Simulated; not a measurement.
Mg2ZnO3: stable or not

It was relaxed at this level from a Materials Project cell.

Theory: DFT PBE, scalar-relativistic, plane waves, PAW. Plane waves to 420 eV, a 12×12×4 mesh through Γ for the 6-atom cell and 0.02 eV Gaussian smearing; no spin polarisation.

```
Mg Zn O
1.0
     3.03016    0.00000    0.00000
    -1.51508    2.62420    0.00000
     0.00000    0.00000    7.39546
Mg Zn O
2 1 3
Direct
  0.33333 0.66667 0.66581
  0.66667 0.33333 0.33419
  0.00000 0.00000 0.00000
  0.33333 0.66667 0.17247
  0.66667 0.33333 0.82753
  0.00000 0.00000 0.50000
```

Energies over the elements count from the elements' standard structures at the same level (O₂ as a molecule), with no fitted energy shifts.

Problem. These tests were run: energy against the elements; random kick, then relaxation without symmetry; phonons on a 3×3×1 q mesh. What do they show?

Solution.

| test | result |
| --- | --- |
| energy against the elements | −2.215 eV/atom |
| random kick, then relaxation without symmetry | returns |
| phonons on a 3×3×1 q mesh | no imaginary mode on the mesh |

It fails none of these tests. Competing phases weren't compared here.

The kick test ran on a coarse mesh. The run for the phonons used a 12×12×4 k mesh.

Wall times, where recorded: PBE single point (6 atoms), 3.6 s; PBE cell relaxation (6 atoms), 41 s; PBE phonon run, 28 min. They ran on one thread of Intel Xeon at 2.7 GHz. The times give a sense of scale, and aren't a controlled comparison. The hosts were shared with other jobs. The program was a development build.
